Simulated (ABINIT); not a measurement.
# BeSe (F-43m) in ABINIT: equation of state

How stiff is BeSe in PBE, and what volume does it want? The cell is scaled to several volumes.

Everything below comes from runs of ABINIT 10.8.3 (patched build). Logs are shortened: lines on timing, memory, paths and dates and some standing lists are left out, and cuts for length are marked. The log counts tension as positive stress, the text compression.

**1. The crystal as given**

It takes space group F-43m (No. 216, cubic). The conventional cell has a = 5.070 Å, b = 5.070 Å, c = 5.070 Å, α = 90.00°, β = 90.00°, γ = 90.00°. Se (site symmetry -43m) has 4 Be at 2.20 Å as nearest neighbours. Be (site symmetry -43m) has 4 Se at 2.20 Å as nearest neighbours.

**2. Equation of state, PBE**

run.abi

```
# Datasets: one volume each
ndtset 7
getwfk -1
scalecart1 3*0.9795861087
scalecart2 3*0.9864848297
scalecart3 3*0.9932883884
scalecart4 3*1.0000000000
scalecart5 3*1.0066227096
scalecart6 3*1.0131594038
scalecart7 3*1.0196128224

# Pseudopotentials
pp_dirpath "./"
pseudos "Se.GGA_PBE-JTH.xml, Be.GGA_PBE-JTH.xml"

# Structure
acell 6.7747274576 6.7747274576 6.7747274576
rprim
     0.0000000000     0.7071067812     0.7071067812
     0.7071067812     0.0000000000     0.7071067812
     0.7071067812     0.7071067812     0.0000000000
ntypat 2
znucl 34 4
natom 2
typat 1 2
xred
     0.7500000000     0.7500000000     0.7500000000
     0.0000000000     0.0000000000     0.0000000000

# Plane-wave basis
ecut 19.0
pawecutdg 38.0

# k points
kptopt 1
ngkpt 9 9 9
nshiftk 1
shiftk 0.0 0.0 0.0

# Exchange and correlation
ixc 11

# Bands and occupations
nband 9
occopt 3
tsmear 0.00183747

# SCF cycle
nstep 100
tolvrs 1.0e-9

# Output
iomode 3
prtwf 1
prtden 0
prteig 0
prtebands 0
```

Potentials or basis: JTH PAW PBE v2.0.

Started as:

```
$ abinit run.abi > log 2>&1
```

run.abo:

```text
.Version 10.8.3 of ABINIT
 DATASET    1 : space group F-4 3 m (#216); Bravais cF (face-center cubic)
================================================================================
 Values of the parameters that define the memory need for DATASET  1.
     intxc =       0    ionmov =       0      iscf =      17    lmnmax =       8
     lnmax =       4     mgfft =      30  mpssoang =       2    mqgrid =    3001
     natom =       2  nloc_mem =       2    nspden =       1   nspinor =       1
    nsppol =       1      nsym =      24    n1xccc =       1    ntypat =       2
    occopt =       3   xclevel =       2
       mpw =         836          nfft =       27000          nkpt =          35
 PAW method is used; the additional fine FFT grid is defined by:
   mgfftf=        40    nfftf =     64000
================================================================================
================================================================================
[... 71 lines left out ...]
 DATASET    7 : space group F-4 3 m (#216); Bravais cF (face-center cubic)
================================================================================
 Values of the parameters that define the memory need for DATASET  7.
     intxc =       0    ionmov =       0      iscf =      17    lmnmax =       8
     lnmax =       4     mgfft =      30  mpssoang =       2    mqgrid =    3001
     natom =       2  nloc_mem =       2    nspden =       1   nspinor =       1
    nsppol =       1      nsym =      24    n1xccc =       1    ntypat =       2
    occopt =       3   xclevel =       2
       mpw =         944          nfft =       27000          nkpt =          35
 PAW method is used; the additional fine FFT grid is defined by:
   mgfftf=        40    nfftf =     64000
================================================================================
================================================================================

--------------------------------------------------------------------------------
------------- Echo of variables that govern the present computation ------------
--------------------------------------------------------------------------------
 -outvars: echo values of preprocessed input variables --------
            acell      6.7747274576E+00  6.7747274576E+00  6.7747274576E+00 Bohr
              amu      7.89600000E+01  9.01218200E+00
             ecut      1.90000000E+01 Hartree
           getwfk          -1
              ixc          11
           jdtset        1    2    3    4    5    6    7
         kptrlatt        9    0    0      0    9    0      0    0    9
          kptrlen1     5.97278602E+01
          kptrlen2     6.01484928E+01
          kptrlen3     6.05633231E+01
          kptrlen4     6.09725471E+01
          kptrlen5     6.13763506E+01
          kptrlen6     6.17749095E+01
          kptrlen7     6.21683909E+01
            natom           2
            nband           9
           ndtset           7
            ngfft          30      30      30
          ngfftdg          40      40      40
             nkpt          35
            nstep         100
             nsym          24
           ntypat           2
           occopt           3
        pawecutdg      3.80000000E+01 Hartree
         pawxcdev           0
           prtden           0
        prtebands           0
           prteig           0
            rprim1     0.0000000000E+00  6.9267198023E-01  6.9267198023E-01
                       6.9267198023E-01  0.0000000000E+00  6.9267198023E-01
                       6.9267198023E-01  6.9267198023E-01  0.0000000000E+00
            rprim2     0.0000000000E+00  6.9755011263E-01  6.9755011263E-01
                       6.9755011263E-01  0.0000000000E+00  6.9755011263E-01
                       6.9755011263E-01  6.9755011263E-01  0.0000000000E+00
            rprim3     0.0000000000E+00  7.0236095512E-01  7.0236095512E-01
                       7.0236095512E-01  0.0000000000E+00  7.0236095512E-01
                       7.0236095512E-01  7.0236095512E-01  0.0000000000E+00
            rprim4     0.0000000000E+00  7.0710678120E-01  7.0710678120E-01
                       7.0710678120E-01  0.0000000000E+00  7.0710678120E-01
                       7.0710678120E-01  7.0710678120E-01  0.0000000000E+00
            rprim5     0.0000000000E+00  7.1178974407E-01  7.1178974407E-01
                       7.1178974407E-01  0.0000000000E+00  7.1178974407E-01
                       7.1178974407E-01  7.1178974407E-01  0.0000000000E+00
            rprim6     0.0000000000E+00  7.1641188486E-01  7.1641188486E-01
                       7.1641188486E-01  0.0000000000E+00  7.1641188486E-01
                       7.1641188486E-01  7.1641188486E-01  0.0000000000E+00
            rprim7     0.0000000000E+00  7.2097514092E-01  7.2097514092E-01
                       7.2097514092E-01  0.0000000000E+00  7.2097514092E-01
                       7.2097514092E-01  7.2097514092E-01  0.0000000000E+00
          spgroup         216
           tolvrs      1.00000000E-09
           tsmear      1.83747000E-03 Hartree
            typat      1  2
           useylm           1
           xangst1     3.7248761759E+00  3.7248761759E+00  3.7248761759E+00
                       0.0000000000E+00  0.0000000000E+00  0.0000000000E+00
           xangst2     3.7511085625E+00  3.7511085625E+00  3.7511085625E+00
                       0.0000000000E+00  0.0000000000E+00  0.0000000000E+00
           xangst3     3.7769790944E+00  3.7769790944E+00  3.7769790944E+00
                       0.0000000000E+00  0.0000000000E+00  0.0000000000E+00
           xangst4     3.8024999975E+00  3.8024999975E+00  3.8024999975E+00
                       0.0000000000E+00  0.0000000000E+00  0.0000000000E+00
           xangst5     3.8276828508E+00  3.8276828508E+00  3.8276828508E+00
                       0.0000000000E+00  0.0000000000E+00  0.0000000000E+00
           xangst6     3.8525386304E+00  3.8525386304E+00  3.8525386304E+00
                       0.0000000000E+00  0.0000000000E+00  0.0000000000E+00
           xangst7     3.8770777546E+00  3.8770777546E+00  3.8770777546E+00
                       0.0000000000E+00  0.0000000000E+00  0.0000000000E+00
            xcart1     7.0389958254E+00  7.0389958254E+00  7.0389958254E+00
                       0.0000000000E+00  0.0000000000E+00  0.0000000000E+00
            xcart2     7.0885678516E+00  7.0885678516E+00  7.0885678516E+00
                       0.0000000000E+00  0.0000000000E+00  0.0000000000E+00
            xcart3     7.1374560717E+00  7.1374560717E+00  7.1374560717E+00
                       0.0000000000E+00  0.0000000000E+00  0.0000000000E+00
            xcart4     7.1856835891E+00  7.1856835891E+00  7.1856835891E+00
                       0.0000000000E+00  0.0000000000E+00  0.0000000000E+00
            xcart5     7.2332722848E+00  7.2332722848E+00  7.2332722848E+00
                       0.0000000000E+00  0.0000000000E+00  0.0000000000E+00
            xcart6     7.2802429010E+00  7.2802429010E+00  7.2802429010E+00
                       0.0000000000E+00  0.0000000000E+00  0.0000000000E+00
            xcart7     7.3266151251E+00  7.3266151251E+00  7.3266151251E+00
                       0.0000000000E+00  0.0000000000E+00  0.0000000000E+00
             xred      7.5000000000E-01  7.5000000000E-01  7.5000000000E-01
                       0.0000000000E+00  0.0000000000E+00  0.0000000000E+00
            znucl       34.00000    4.00000

================================================================================

 chkinp: Checking input parameters for consistency, jdtset=   1.

 chkinp: Checking input parameters for consistency, jdtset=   2.
[... 46 lines left out ...]
 getcut: wavevector=  0.0000  0.0000  0.0000  ngfft=  40  40  40
         ecut(hartree)=     38.000   => boxcut(ratio)=   2.17204

--- Pseudopotential description ------------------------------------------------
- pspini: atom type   1  psp file is ./Se.GGA_PBE-JTH.xml
 Pseudopotential format is: paw10
 basis_size (lnmax)=  4 (lmn_size=  8), orbitals=   0   0   1   1
 Spheres core radius: rc_sph= 2.21132333
 Shapefunction is BESSEL type: shapef(r,l)=aa(1,l)*jl(q(1,l)*r)+aa(2,l)*jl(q(2,l)*r)
 Radius for shape functions =  2.00656599
 Compensation charge density is not taken into account in XC energy/potential

- pspini: atom type   2  psp file is ./Be.GGA_PBE-JTH.xml
 Pseudopotential format is: paw10
 basis_size (lnmax)=  4 (lmn_size=  8), orbitals=   0   0   1   1
 Spheres core radius: rc_sph= 1.60727588
 Shapefunction is SIN type: shapef(r)=[sin(pi*r/rshp)/(pi*r/rshp)]**2
 Radius for shape functions =  1.40108027
 Compensation charge density is not taken into account in XC energy/potential

   3.52033561E+02                                ecore*ucvol(ha*bohr**3)
--------------------------------------------------------------------------------

================================================================================

--- !BeginCycle
iteration_state: {dtset: 1, }
solver: {iscf: 17, nstep: 100, nline: 4, wfoptalg: 10, }
tolerances: {tolvrs: 1.00E-09, }
...
[... 1263 lines left out ...]
-Cartesian components of stress tensor (GPa)         [Pressure=  3.3573E-01 GPa]
- sigma(1 1)= -3.35725960E-01  sigma(3 2)=  0.00000000E+00
- sigma(2 2)= -3.35725960E-01  sigma(3 1)=  0.00000000E+00
- sigma(3 3)= -3.35725960E-01  sigma(2 1)=  0.00000000E+00

== END DATASET(S) ==============================================================
================================================================================

 -outvars: echo values of variables after computation  --------
            acell      6.7747274576E+00  6.7747274576E+00  6.7747274576E+00 Bohr
           etotal1    -2.4401157767E+01
           etotal2    -2.4402767404E+01
           etotal3    -2.4404033853E+01
           etotal4    -2.4404987638E+01
           etotal5    -2.4405655639E+01
           etotal6    -2.4406065915E+01
           etotal7    -2.4406235193E+01
            fcart1    -0.0000000000E+00 -0.0000000000E+00 -0.0000000000E+00
                      -0.0000000000E+00 -0.0000000000E+00 -0.0000000000E+00
            fcart2     1.7932729746E-47  3.5611634812E-30 -1.7932729746E-47
                      -1.7932729746E-47 -3.5611634812E-30  1.7932729746E-47
            fcart3    -1.4147084739E-29  3.5367711848E-30  7.0735423695E-30
                       1.4147084739E-29 -3.5367711848E-30 -7.0735423695E-30
            fcart4    -1.4052135001E-29  3.5130337503E-30  7.0260675005E-30
                       1.4052135001E-29 -3.5130337503E-30 -7.0260675005E-30
            fcart5     2.6174407626E-30  8.7248025421E-31 -4.3624012710E-30
                      -2.6174407626E-30 -8.7248025421E-31  4.3624012710E-30
[... 38 lines left out ...]
                       0.0000000000E+00  0.0000000000E+00  0.0000000000E+00
           xangst1     3.7248761759E+00  3.7248761759E+00  3.7248761759E+00
                       0.0000000000E+00  0.0000000000E+00  0.0000000000E+00
           xangst2     3.7511085625E+00  3.7511085625E+00  3.7511085625E+00
                       0.0000000000E+00  0.0000000000E+00  0.0000000000E+00
           xangst3     3.7769790944E+00  3.7769790944E+00  3.7769790944E+00
                       0.0000000000E+00  0.0000000000E+00  0.0000000000E+00
           xangst4     3.8024999975E+00  3.8024999975E+00  3.8024999975E+00
                       0.0000000000E+00  0.0000000000E+00  0.0000000000E+00
           xangst5     3.8276828508E+00  3.8276828508E+00  3.8276828508E+00
                       0.0000000000E+00  0.0000000000E+00  0.0000000000E+00
           xangst6     3.8525386304E+00  3.8525386304E+00  3.8525386304E+00
                       0.0000000000E+00  0.0000000000E+00  0.0000000000E+00
           xangst7     3.8770777546E+00  3.8770777546E+00  3.8770777546E+00
                       0.0000000000E+00  0.0000000000E+00  0.0000000000E+00
             xred      7.5000000000E-01  7.5000000000E-01  7.5000000000E-01
                       0.0000000000E+00  0.0000000000E+00  0.0000000000E+00
 Calculation completed.
```

Run time: 59 s. Hardware: 1 thread of Arm Neoverse V1, shared host; peak memory 0.13 GiB.

What came out:

```yaml
Equilibrium_volume: "17.36 Å³/atom (rough: see the caveat)"
Bulk_modulus: 76 GPa (rough)
```

Energy against volume, from the lowest point:
```tsv
volume (Å³/atom)	energy (meV/atom)
15.313	69.08
15.639	47.18
15.965	29.95
16.290	16.97
16.616	7.89
16.942	2.30
17.268	0.00
```

Caveat: pressures at fixed basis lie under the slope of the energies; the minimum lies near or beyond the end of the volumes run.
